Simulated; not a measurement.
Input and command of a calculation (plane waves; scalar-relativistic PAW potentials unless the input names others):

```yaml
crystal:
  lattice:
    - [4.0822082541, 0.0, 0.0]
    - [-2.0411041271, 3.5352960516, 0.0]
    - [0.0, 0.0, 4.5378136003]
  atoms:
    - { symbol: "Y", position: [0.33333333, 0.66666667, 0.75] }
    - { symbol: "Y", position: [0.66666667, 0.33333333, 0.25] }
    - { symbol: "N", position: [0.33333333, 0.66666667, 0.25] }
    - { symbol: "N", position: [0.66666667, 0.33333333, 0.75] }
basis:
  ecutwfc: 420
kpoints:
  mp_grid: { grid: [12, 12, 8] }
hamiltonian:
  xc: pbe
scf:
  occupations: { method: gaussian, width: 0.05 }
  NELM: 400
  max_iter: 75
output:
  forces: true
  eigenvalues: true
  stress: true
```

```bash
dft run input.yaml --threads 1 --pin off --max-ram 1331MiB --backend cpu --events-out ev --progress --plain --runs-dir out
```

Problem. What will the program do with this input?

Solution. The program refuses it, because of a keyword of another program (scf.NELM: not typed → 400). Without that key it is accepted.

Abridged log:
```
Error: YAML parse error: error: line 19 column 3: unknown field `NELM`, expected one of max_iter, algorithm, n_extra_bands, self_checks, convergence, lower_state_search, omitted_lower_state_checks, lower_solution_reach, mixing, occupations, eigensolver, initial_density, exx
  --> <input>:19:3
   |
17 | scf:
18 |   occupations: { method: gaussian, width: 0.05 }
19 |   NELM: 400
   |   ^ unknown field `NELM`, expected one of max_iter, algorithm, n_extra_bands, self_checks, convergence, lower_state_search, omitted_lower_state_checks, lower_solution_reach, mixing, occupations, eigensolver, initial_density, exx
20 |   max_iter: 75
21 | output:
   |
```